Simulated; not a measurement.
**BaCd: how the free axis answers a strain**

BaCd, Pm-3m, a = 4.264 Å. The structure is a Materials Project entry; whether it is the stable form wasn't checked. The program: PBE, PAW, 420 eV, Γ-centred 10×10×10 mesh on 2 atoms, Gaussian smearing 0.10 eV; no spin polarisation. Series: biaxial strain in the a-b plane, c and atoms relaxed; x is the strain in per cent. y is the change of c in per cent of 4.264 Å.

```tsv
x (%)	y (%)
-6.0	5.85
-4.0	?
-2.0	1.58
0.0	0.00
2.0	-1.34
4.0	-2.50
6.0	-3.75
```

Q: Fit y = c1 x + c2 x² to the other rows, say what c1 measures, and predict the missing y.

A: Least squares on the rows shown. y = −0.7851 x + 0.03014 x². With no stress along c, c1 = −2C12/C11 = -0.785. With a term in x³ added, the coefficient of x becomes -0.7106, 9 % less, which shows how far this figure hangs on the form. At x = -4.0 the fit asked for gives 3.62 %. The run gave 3.39 %, so the fit is 0.23 % too high, within twice the rms miss on the fitted rows (0.12 %).

Wall time of the runs with 2 atoms in the input, where recorded: PBE single point, 5.2 s; PBE cell relaxation (6 runs), 41 to 53 s each. They ran on one thread (processor not recorded). The times give a sense of scale, and aren't a controlled comparison. The program was a development build.
